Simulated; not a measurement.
Here is a calculation.

input.yaml

```yaml
crystal:
  lattice:
    - [-2.1990276831, 2.1990276831, 5.1545536851]
    - [2.1990276831, -2.1990276831, 5.1545536851]
    - [2.1990276831, 2.1990276831, -5.1545536851]
  atoms:
    - { symbol: Pd, position: [0.25, 0.75, 0.5] }
    - { symbol: Pd, position: [0.75, 0.25, 0.5] }
    - { symbol: Sr, position: [0.0, 0.0, 0.0] }
    - { symbol: As, position: [0.37620722, 0.37620722, 0.0] }
    - { symbol: As, position: [0.62379278, 0.62379278, 0.0] }
hamiltonian:
  xc: lda
  pseudopotentials: { kind: paw }
kpoints:
  mp_grid: { grid: [9, 9, 9] }
  band_path:
    path:
      - [[0.0, 0.0, 0.0], [0.0, 0.0, 0.5], [-0.0910016492, 0.0910016492, 0.5], [-0.2955008246, 0.2955008246, 0.2955008246], [0.0, 0.0, 0.0], [0.5, 0.5, -0.5], [0.2955008246, 0.7044991754, -0.2955008246], [0.0, 0.5, 0.0], [0.25, 0.25, 0.25], [0.5, 0.5, -0.0910016492], [0.5, 0.5, -0.5]]
      - [[0.0, 0.0, 0.5], [0.25, 0.25, 0.25]]
    npoints: 14
scf:
  occupations: { method: fermi_dirac, width: 0.05 }
  n_extra_bands: 12
output:
  forces: true
  stress: true
  eigenvalues: true
  fatbands: false
```

Potentials or basis: built-in PAW.

The run is started by

```bash
$ dft run input.yaml --threads 2 --pin off --max-ram 5632MiB --backend cpu --events-out ev --progress --plain --runs-dir out
```

**Question.** What does it give for the largest force?

**Answer.** 0.375 eV/Å.

**Question.** Estimate the pressure.

**Answer.** -5.6 GPa.

**Question.** Estimate the band gap on the k mesh.

**Answer.** None (metal or under the smearing width).

Forces in eV/Å, atoms in the order of the input:
```
Pd   0.000  0.000  0.000
Pd   0.000  0.000  0.000
Sr   0.000  0.000  0.000
As   0.000  0.000 -0.375
As   0.000  0.000  0.375
```

Caveat: the PAW data sets come from PBE, with cores solved anew for the run's functional, which leaves a small shift of forces and pressure.

Run time: the LDA band structure behind this (5 atoms in its input) took 12 s of wall time on 2 threads of Intel Xeon Platinum 8488C (Sapphire Rapids), with a peak memory of 0.66 GiB. The host was shared, so the time is rough. The program was a development build.
